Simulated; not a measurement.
A run of the program:

Contents of input.yaml:

```yaml
crystal:
  lattice:
    - [3.91, 0.0, 0.0]
    - [-1.955, 3.3861593288, 0.0]
    - [0.0, 0.0, 6.42]
  atoms:
    - { symbol: Cu, position: [0.6666666667, 0.3333333333, 0.5] }
    - { symbol: Cu, position: [0.3333333333, 0.6666666667, 0.0] }
    - { symbol: Cl, position: [0.6666666667, 0.3333333333, 0.885] }
    - { symbol: Cl, position: [0.3333333333, 0.6666666667, 0.385] }
kpoints:
  mp_grid: { grid: [8, 8, 4] }
  band_path:
    path:
      - [0.0, 0.0, 0.0]
      - [0.5, 0.0, 0.0]
      - [0.3333333333, 0.3333333333, 0.0]
      - [0.0, 0.0, 0.0]
      - [0.0, 0.0, 0.5]
      - [0.5, 0.0, 0.5]
      - [0.3333333333, 0.3333333333, 0.5]
      - [0.0, 0.0, 0.5]
    npoints: 6
scf:
  occupations: { method: fermi_dirac, width: 0.05 }
hamiltonian:
  xc: lda
  pseudopotentials: { kind: all_electron, lapw: { basis_error: 0.002 } }
output:
  forces: true
  stress: true
  eigenvalues: true
```

Potentials or basis: all-electron LAPW, scalar-relativistic.

Command:

```console
$ dft run input.yaml --threads 2 --pin off --max-ram 8192MiB --backend cpu --events-out ev --progress --plain --runs-dir out
```

Hardware: 2 threads of Arm Neoverse V2, with other jobs on the host.

Question: Estimate the wall time of this run.

Answer: Wall time 24 s on 2 threads of Arm Neoverse V2 (shared host), peak memory 0.38 GiB. Counts: scf iterations 9, plane waves 785, k points 30, bands 41.
